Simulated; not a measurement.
# TaNO: what a change does to the field gradients

Base: a COD entry, its atoms then relaxed with PBE in this cell.

```
Ta N O
1.0
     4.99000    0.00000    0.00000
     0.00000    5.05000    0.00000
    -0.88509    0.00000    5.12412
Ta N O
4 4 4
Cartesian
  1.2748 0.2306 1.1062
  3.2727 2.7556 1.4558
  2.8301 4.8194 4.0179
  0.8322 2.2944 3.6683
  1.7852 3.8172 2.4585
  2.7623 1.2922 0.1036
  2.3197 1.2328 2.6656
  1.3426 3.7578 5.0206
  0.0030 1.6454 1.7766
  4.5445 4.1704 0.7855
  4.1019 3.4046 3.3475
  -0.4396 0.8796 4.3386
```

Atoms are numbered from 1 in the order listed; like atoms form one site, named after its first atom.

The numbers come from a DFT calculation (PBE, plane waves and PAW (field gradients read without the response of the frozen cores, which leaves them typically 4 to 6 % off), scalar-relativistic, 420 eV cutoff, Γ-centred 4×4×4 k-points, Fermi–Dirac smearing 0.02 eV).

**Question.** Variant: z stretched by 3 %, ions at fixed fractional positions. What happens to the gradients (10²¹ V/m²)?

**Answer.** 

| site | atoms | V_zz base | η base | V_zz variant | η variant |
| --- | --- | --- | --- | --- | --- |
| Ta | 1, 2, 3, 4 | -12.07 | 0.77 | -12.93 | 0.12 |
| N | 5, 6, 7, 8 | 1.15 | 0.48 | 1.09 | 0.41 |
| O | 9, 10, 11, 12 | -3.04 | 0.88 | -3.25 | 0.79 |

The largest change of V_zz is on Ta, from -12.07 to -12.93. In per cent, |V_zz| changes by +7 on Ta, -5 on N, +7 on O (all sites that start above 0.5). Where |V_zz| stays above 0.1, η moves most on Ta, from 0.77 to 0.12.

Without spin–orbit coupling the gradients at and beside Ta can be off by some per cent, at some sites by more.
For the variant: At this changed cell the PBE pressure is -6 GPa.

Time and hardware: of two timed runs behind this (inputs of 12 atoms), the shorter took 14 s of wall time and the longer 53 s, on one thread of Intel Xeon Platinum 8375C (Ice Lake). Launch command: `dft run input.yaml --threads 1 --pin off --max-ram 3072MiB --backend cpu --events-out ev --progress --plain --runs-dir out`. The hosts were shared, so the times are rough. The program was a development build.
